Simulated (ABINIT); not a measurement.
TiSi:

```xyz
2
Lattice="3.7989 0.0000 0.0000 0.0000 1.8067 2.1395 0.0000 -1.8067 2.1395" Properties=species:S:1:pos:R:3 pbc="T T T"
Ti    0.0000    0.0000    0.1919
Si    1.8995    0.0000    2.3819
```

The cell comes from a database or a generator and needn't be the stable form of this composition.

```yaml
Program: ABINIT 10.8.3 (patched build)
Task: relaxation of cell and atoms
Functional: LDA
Potentials_or_basis: PseudoDojo NC SR LDA v0.4.1 standard
Cutoff: 1143 eV
k_mesh: 5 × 8 × 8
Occupations: fermi-dirac, width 0.05 eV
Spin: no spin polarisation
```

At the start: pressure -8.0 GPa; volume 14.68 Å³/atom.

Q: How do energy, volume and symmetry change on relaxing?

A: Over 17 steps the energy falls by 26.4 meV/atom and the volume is 13.79 Å³/atom (-6.1 %); space group Cmmm (No. 65, to 0.05 Å).

Step by step:
```csv
step,energy change (eV),largest force (eV/Å),pressure (GPa),volume (Å³)
1,0.0000,0.0320,-7.98,29.37
2,-0.0294,0.0405,-4.89,28.66
3,-0.0472,0.0542,0.64,27.56
4,-0.0484,0.0533,0.35,27.60
5,-0.0517,0.0486,-0.12,27.62
6,-0.0519,0.0468,-0.03,27.59
7,-0.0519,0.0444,0.02,27.58
8,-0.0521,0.0369,0.10,27.56
9,-0.0523,0.0229,0.15,27.54
10,-0.0526,0.0070,0.13,27.55
11,-0.0527,0.0005,0.05,27.57
12,-0.0527,0.0001,0.00,27.59
13,-0.0527,0.0006,-0.01,27.59
14,-0.0527,0.0013,-0.01,27.59
15,-0.0527,0.0011,-0.01,27.59
16,-0.0527,0.0004,0.00,27.59
17,-0.0527,0.0000,0.00,27.59
```

Final structure:
```
Ti Si
1.0
     3.74403    0.00000    0.00000
     0.00000    1.79653    2.05059
     0.00000   -1.79653    2.05059
Ti Si
1 1
Direct
  0.00000 0.05075 0.05075
  0.50000 0.55075 0.55075
```

Run time: the LDA cell relaxation behind this (2 atoms in its input) needed 14 min on 4 MPI ranks of Intel Xeon at 2.5 GHz (Skylake/Cascade Lake). The command was `mpirun --bind-to none -np 4 abinit run.abi > log 2>&1`. The host was shared, so the time is rough.
